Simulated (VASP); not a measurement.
# TiS (P-6m2) in VASP: further runs, part 2 of 2

VASP 6.6.1.

**4. Single point, RPBE+U**

INCAR reads:

```
PREC = Accurate ; ENCUT = 520
EDIFF = 1E-6 ; ISMEAR = -1
SIGMA = 0.1 ; LREAL = F
LASPH = T ; NELM = 150
ALGO = Normal ; ISIF = 2
LWAVE = F ; LCHARG = F
LMAXMIX = 4 ; LDAU = T
LDAUTYPE = 2 ; LDAUL = 2 -1
LDAUU = 6.2 0 ; LDAUJ = 0 0
LDAUPRINT = 1 ; GGA = RP
NBANDS = 16
```

KPOINTS reads:

```
regular mesh
0
Gamma
  9 9 8
```

POSCAR reads:

```
TiS
1.0
    3.2671707815      0.0000000000      0.0000000000
   -1.6335853908      2.8294528953      0.0000000000
    0.0000000000      0.0000000000      3.2170621100
Ti S
1 1
Direct
    0.6666666667      0.3333333333      0.0000000000
    0.0000000000      0.0000000000      0.5000000000
```

Potentials or basis: VASP PAW PBE potentials, release 64 (Ti_sv, S).

On the command line:

```
> cat potpaw_PBE.64/Ti_sv/POTCAR potpaw_PBE.64/S/POTCAR > POTCAR
> mpirun -np 1 vasp_std > vasp.out
```

OUTCAR:

```text
PREC = Accurate
   ENCUT = 520
   EDIFF = 1E-6
   ISMEAR = -1
   LREAL = F
   LASPH = T
   NELM = 150
   ISIF = 2
   GGA = RP

 ion  position               nearest neighbor table
   1  0.667  0.333  0.000-   2 2.48   2 2.48   2 2.48   2 2.48   2 2.48   2 2.48
   2  0.000  0.000  0.500-   1 2.48   1 2.48   1 2.48   1 2.48   1 2.48   1 2.48

  LATTYP: Found a hexagonal cell.
 ALAT       =     3.2671707815
 C/A-ratio  =     0.9846629776

  Lattice vectors:

 A1 = (   3.2671707815,   0.0000000000,   0.0000000000)
 A2 = (  -1.6335853908,   2.8294528953,   0.0000000000)
 A3 = (   0.0000000000,   0.0000000000,   3.2170621100)

Analysis of symmetry for initial positions (statically):
=====================================================================
 Subroutine PRICEL returns:
 Original cell was already a primitive cell.

 Routine SETGRP: Setting up the symmetry group for a
 hexagonal supercell.

 Subroutine GETGRP returns: Found 12 space group operations
[... 194 lines left out ...]
  ---------------------------------------------------
  ext. energy  EPLUGINS =         0.00000000
  ---------------------------------------------------
  free energy    TOTEN  =        -9.36153899 eV

  energy without entropy =       -9.35162742  energy(sigma->0) =       -9.35658320

 E-fermi :  10.7183     XC(G=0): -11.6728

 val. band max:       10.7072677830   @ k =   0.0000   0.0000   0.3750
 cond. band min:      10.8247003210   @ k =   0.1111   0.0000   0.5000
 fundamental gap:      0.1174325380
 Fermi energy:        10.7183377363

 k-point     1 :       0.0000    0.0000    0.0000
  band No.  band energies     occupation
      1     -48.5903      2.00000
      2     -24.7598      2.00000
      3     -24.6082      2.00000
      4     -24.6082      2.00000
      5      -5.5824      2.00000
      6       7.2483      2.00000
[... 433 lines left out ...]
      3     -24.7428      2.00000
      4     -24.7202      2.00000
      5      -3.5142      2.00000
      6       3.8206      2.00000
[... 8 lines left out ...]
     15      18.6671      0.00000
     16      18.9112      0.00000

 [... further k-points ...]
[... 5 lines left out ...]
  --------------------------------------------------------------------------------------
  -------------------------------------------------------------------------------------
  Total        2.4396048      2.4396048      3.0022343     -0.0000000     -0.0000000     -0.0000000
  in kB      131.4305483    131.4305483    161.7414826     -0.0000000     -0.0000000     -0.0000000
  external PRESSURE =     141.5341931 kB  Pullay stress =       0.0000000 kB

 VOLUME and BASIS-vectors are now :
 -----------------------------------------------------------------------------
  energy-cutoff  :      520.00
  volume of cell :       29.74
      direct lattice vectors                 reciprocal lattice vectors
     3.267170781  0.000000000  0.000000000     0.306075215  0.176712608  0.000000000
    -1.633585391  2.829452895  0.000000000     0.000000000  0.353425216  0.000000000
     0.000000000  0.000000000  3.217062110     0.000000000  0.000000000  0.310842615

 POSITION                                       TOTAL-FORCE (eV/Angst)
 -----------------------------------------------------------------------------------
      1.63359      0.94315      0.00000         0.000000      0.000000      0.000000
      0.00000      0.00000      1.60853        -0.000000      0.000000      0.000000
 -----------------------------------------------------------------------------------
    total drift:                               -0.000000      0.000000      0.000000

  FREE ENERGIE OF THE ION-ELECTRON SYSTEM (eV)
  ---------------------------------------------------
  free  energy   TOTEN  =        -9.3615389854 eV

  energy  without entropy=       -9.3516274200  energy(sigma->0) =       -9.35658320
```

OSZICAR:

```text
N       E                     dE             d eps       ncg     rms          rms(c)
DAV:   1     0.162546427741E+03    0.16255E+03   -0.94656E+03  1920   0.130E+03
DAV:   2     0.211542034548E+01   -0.16043E+03   -0.15496E+03  1992   0.353E+02
DAV:   3    -0.116792194135E+02   -0.13795E+02   -0.13667E+02  3560   0.914E+01
DAV:   4    -0.121083683246E+02   -0.42915E+00   -0.42880E+00  2088   0.143E+01
DAV:   5    -0.121217225087E+02   -0.13354E-01   -0.13354E-01  2856   0.226E+00    0.132E+01
DAV:   6    -0.932508726904E+01    0.27966E+01   -0.10372E+01  2568   0.363E+01    0.580E+00
DAV:   7    -0.935199461780E+01   -0.26907E-01   -0.36535E-01  2080   0.526E+00    0.404E+00
DAV:   8    -0.936515245926E+01   -0.13158E-01   -0.14129E-01  2688   0.269E+00    0.215E+00
DAV:   9    -0.936065254161E+01    0.44999E-02   -0.89379E-03  2032   0.660E-01    0.846E-01
DAV:  10    -0.936136658321E+01   -0.71404E-03   -0.35131E-03  2360   0.462E-01    0.148E-01
DAV:  11    -0.936144677839E+01   -0.80195E-04   -0.34934E-04  2312   0.137E-01    0.132E-01
DAV:  12    -0.936150965165E+01   -0.62873E-04   -0.16534E-04  2360   0.629E-02    0.249E-02
DAV:  13    -0.936153948029E+01   -0.29829E-04   -0.18471E-04  2288   0.922E-02    0.292E-02
DAV:  14    -0.936153817733E+01    0.13030E-05   -0.22709E-05  2736   0.473E-02    0.764E-03
DAV:  15    -0.936153898541E+01   -0.80808E-06   -0.25557E-06  1672   0.145E-02
   1 F= -.93615390E+01 E0= -.93565832E+01  d E =-.991157E-02
```

stdout:

```text
POSCAR found type information on POSCAR TiS
 POSCAR found :  2 types and       2 ions
 scaLAPACK will be used
 -----------------------------------------------------------------------------
|                                                                             |
|                                                                             |
|     You enforced a specific xc type in the INCAR file but a different       |
|     I HOPE YOU KNOW WHAT YOU ARE DOING!                                     |
|                                                                             |
 -----------------------------------------------------------------------------

 LDA part: xc-table for (Slater+PW92), standard interpolation
 POSCAR, INCAR and KPOINTS ok, starting setup
 FFT: planning ... GRIDC
 FFT: planning ... GRID_SOFT
 FFT: planning ... GRID
 WAVECAR not read
 entering main loop
```

Run time: 9.3 s. Hardware: 1 thread of Intel Xeon 6975P-C (Granite Rapids), shared host; peak memory 0.15 GiB.

What came out:

* Free energy: -9.3615 eV
* Pressure: 14.2 GPa
* Band gap on the k mesh: none (metal or under the smearing width)

Stress tensor (GPa, compression positive):
```
13.14  0.00  0.00
 0.00 13.14  0.00
 0.00  0.00 16.17
```

Levels at points of the mesh, in eV from the Fermi level:
```csv
k point,band 5,band 6,band 7,band 8,band 9,band 10,band 11,band 12,band 13,band 14
"(0.00, 0.00, 0.00)",-16.30,-3.47,-3.47,-3.31,-2.42,1.80,1.80,2.44,2.44,3.17
"(0.00, 0.00, 0.50)",-14.86,-8.58,-2.80,-2.80,-0.07,-0.07,1.51,1.94,1.94,5.88
```

Eigenvalues of the final occupation matrices:
```tsv
site	spin	trace	eigenvalues
site 1 d	1	0.89	0.13 0.13 0.20 0.20 0.24
site 1 d	2	0.89	0.13 0.13 0.20 0.20 0.24
```

Caveat: the PAW data sets were made with another functional, which shifts forces and pressure a little; U without spin polarisation on a metal has little footing.

**5. Single point, PBE**

INCAR reads:

```
  ALGO = Normal
  EDIFF = 1E-7
  ENCUT = 520
  GGA = PE
  ISIF = 2
  ISMEAR = -1
  LASPH = True
  LCHARG = False
  LREAL = False
  LWAVE = False
  NBANDS = 16
  NELM = 100
  PREC = Accurate
  SIGMA = 0.04
```

KPOINTS reads:

```
k-points
0
Gamma
  5 5 5
```

POSCAR is that of step 4.

On the command line:

```
> cat potpaw_PBE.64/Ti_sv/POTCAR potpaw_PBE.64/S/POTCAR > POTCAR
> mpirun -np 1 vasp_std > vasp.out
```

Run time: 3.3 s. Hardware: 1 thread of Intel Xeon 6975P-C (Granite Rapids), shared host; peak memory 0.13 GiB.

Results (log left out):

```yaml
Free_energy: -14.9125 eV
Pressure: 0.4 GPa
Band_gap_on_the_k_mesh: none (metal or under the smearing width)
```

Stress tensor (GPa, compression positive):
```
0.52 0.00 0.00
0.00 0.52 0.00
0.00 0.00 0.14
```

Levels at points of the mesh, in eV from the Fermi level:
| k point | band 7 | band 8 | band 9 | band 10 | band 11 | band 12 |
| --- | --- | --- | --- | --- | --- | --- |
| (0.00, 0.00, 0.00) | -3.08 | -2.66 | -2.05 | 1.38 | 1.38 | 2.68 |

Caveat: the k mesh is coarse (spacing up to 0.44 Å⁻¹), so the values aren't converged.

**6. Single point, RPBE+U (volume scaled by 0.96)**

INCAR reads:

```
PREC = Accurate
ENCUT = 520
EDIFF = 1E-6
ISMEAR = -1
SIGMA = 0.1
LREAL = False
LASPH = True
NELM = 150
ALGO = Normal
ISIF = 2
LWAVE = False
LCHARG = True
LMAXMIX = 4
LDAU = True
LDAUTYPE = 2
LDAUL = 2 -1
LDAUU = 6.2 0
LDAUJ = 0 0
LDAUPRINT = 1
GGA = RP
LELF = True
LVHAR = True
NBANDS = 16
```

KPOINTS reads:

```
regular mesh
0
Gamma
  9 9 8
```

POSCAR reads:

```
TiS
1.0
    3.2230144121      0.0000000000      0.0000000000
   -1.6115072061      2.7912123577      0.0000000000
    0.0000000000      0.0000000000      3.1735829678
Ti S
1 1
Direct
    0.6666666667      0.3333333333      0.0000000000
    0.0000000000      0.0000000000      0.5000000000
```

Potentials or basis: VASP PAW PBE potentials, release 64 (Ti_sv, S).

On the command line:

```
> cat potpaw_PBE.64/Ti_sv/POTCAR potpaw_PBE.64/S/POTCAR > POTCAR
> mpirun -np 1 vasp_std > vasp.out
```

OUTCAR:

```text
PREC = Accurate
   ENCUT = 520
   EDIFF = 1E-6
   ISMEAR = -1
   LREAL = False
   LASPH = True
   NELM = 150
   ISIF = 2
   GGA = RP

 ion  position               nearest neighbor table
   1  0.667  0.333  0.000-   2 2.45   2 2.45   2 2.45   2 2.45   2 2.45   2 2.45
   2  0.000  0.000  0.500-   1 2.45   1 2.45   1 2.45   1 2.45   1 2.45   1 2.45

  LATTYP: Found a hexagonal cell.
 ALAT       =     3.2230144121
 C/A-ratio  =     0.9846629776

  Lattice vectors:

[... 679 lines left out ...]
 [... further k-points ...]

------------------------ aborting loop because EDIFF is reached ----------------------------------------

  FORCE on cell =-STRESS in cart. coord.  units (eV):
  Direction    XX          YY          ZZ          XY          YZ          ZX
  --------------------------------------------------------------------------------------
  -------------------------------------------------------------------------------------
  Total        3.6460680      3.6460680      4.5381345     -0.0000000      0.0000000      0.0000000
  in kB      204.6116507    204.6116507    254.6730351     -0.0000000      0.0000000      0.0000000
  external PRESSURE =     221.2987789 kB  Pullay stress =       0.0000000 kB

 VOLUME and BASIS-vectors are now :
 -----------------------------------------------------------------------------
  energy-cutoff  :      520.00
  volume of cell :       28.55
      direct lattice vectors                 reciprocal lattice vectors
     3.223014412  0.000000000  0.000000000     0.310268547  0.179133629  0.000000000
    -1.611507206  2.791212358  0.000000000     0.000000000  0.358267259  0.000000000
     0.000000000  0.000000000  3.173582968     0.000000000  0.000000000  0.315101263

 POSITION                                       TOTAL-FORCE (eV/Angst)
 -----------------------------------------------------------------------------------
      1.61151      0.93040      0.00000         0.000000      0.000000      0.000000
      0.00000      0.00000      1.58679        -0.000000      0.000000      0.000000
 -----------------------------------------------------------------------------------
    total drift:                               -0.000000      0.000000      0.000000

  FREE ENERGIE OF THE ION-ELECTRON SYSTEM (eV)
  ---------------------------------------------------
  free  energy   TOTEN  =        -9.2273508209 eV

  energy  without entropy=       -9.2177952149  energy(sigma->0) =       -9.22257302
```

OSZICAR:

```text
N       E                     dE             d eps       ncg     rms          rms(c)
DAV:   1     0.160538501849E+03    0.16054E+03   -0.93582E+03  1928   0.130E+03
DAV:   2     0.190652404695E+01   -0.15863E+03   -0.15310E+03  2032   0.352E+02
DAV:   3    -0.114161951175E+02   -0.13323E+02   -0.13202E+02  3504   0.904E+01
DAV:   4    -0.118862509317E+02   -0.47006E+00   -0.46980E+00  2152   0.143E+01
DAV:   5    -0.118987437542E+02   -0.12493E-01   -0.12493E-01  2816   0.220E+00    0.138E+01
DAV:   6    -0.919244916608E+01    0.27063E+01   -0.97570E+00  2560   0.364E+01    0.618E+00
DAV:   7    -0.921891726092E+01   -0.26468E-01   -0.34720E-01  2072   0.505E+00    0.422E+00
DAV:   8    -0.923013229613E+01   -0.11215E-01   -0.12086E-01  2696   0.261E+00    0.202E+00
DAV:   9    -0.922655438695E+01    0.35779E-02   -0.77838E-03  2016   0.622E-01    0.772E-01
DAV:  10    -0.922728807576E+01   -0.73369E-03   -0.31636E-03  2288   0.474E-01    0.104E-01
DAV:  11    -0.922729123066E+01   -0.31549E-05   -0.27551E-04  2624   0.168E-01    0.102E-01
DAV:  12    -0.922733043672E+01   -0.39206E-04   -0.81568E-05  2456   0.528E-02    0.233E-02
DAV:  13    -0.922735118671E+01   -0.20750E-04   -0.12161E-04  2504   0.846E-02    0.158E-02
DAV:  14    -0.922735098005E+01    0.20666E-06   -0.16065E-05  2368   0.434E-02    0.708E-03
DAV:  15    -0.922735082091E+01    0.15914E-06   -0.21553E-06  1680   0.144E-02
   1 F= -.92273508E+01 E0= -.92225730E+01  d E =-.955561E-02
```

It took 9 s on 1 thread of Intel Xeon 6975P-C (Granite Rapids), shared host; peak memory 0.15 GiB.

Results:

```yaml
Free_energy: -9.2274 eV
Pressure: 22.1 GPa
Band_gap_on_the_k_mesh: none (metal or under the smearing width)
```

Stress tensor (GPa, compression positive):
```
20.46  0.00  0.00
 0.00 20.46  0.00
 0.00  0.00 25.47
```

Eigenvalues of the final occupation matrices:
```tsv
site	spin	trace	eigenvalues
site 1 d	1	0.91	0.13 0.13 0.20 0.20 0.23
site 1 d	2	0.91	0.13 0.13 0.20 0.20 0.23
```

Caveat: the PAW data sets were made with another functional, which shifts forces and pressure a little; U without spin polarisation on a metal has little footing.

**7. Overview**

| level | U | cell | k mesh | smearing | mesh quality | gap on the mesh (eV) | pressure (GPa) |
| --- | --- | --- | --- | --- | --- | --- | --- |
| r2SCAN | - | as given | 8 × 8 × 7 | fermi-dirac 0.1 eV | not flagged | none | 0.1 |
| RPBE+U | Ti d U = 6.2 eV | as given | 9 × 9 × 8 | fermi-dirac 0.1 eV | not flagged | none | 14.2 |
| PBE | - | as given | 5 × 5 × 5 | fermi-dirac 0.04 eV | coarse | none | 0.4 |
| RPBE+U | Ti d U = 6.2 eV | volume scaled by 0.96 | 9 × 9 × 8 | fermi-dirac 0.1 eV | not flagged | none | 22.1 |

Alike in all rows: task single point; potentials or basis VASP PAW PBE potentials, release 64 (Ti_sv, S); no spin polarisation; cutoff (eV) 520.

Caveats: some runs use coarse meshes; the PAW data sets were made with another functional, which shifts forces and pressure a little (some runs); U without spin polarisation on a metal has little footing (some runs).

Absolute energies hang on the potentials; compare differences alone.
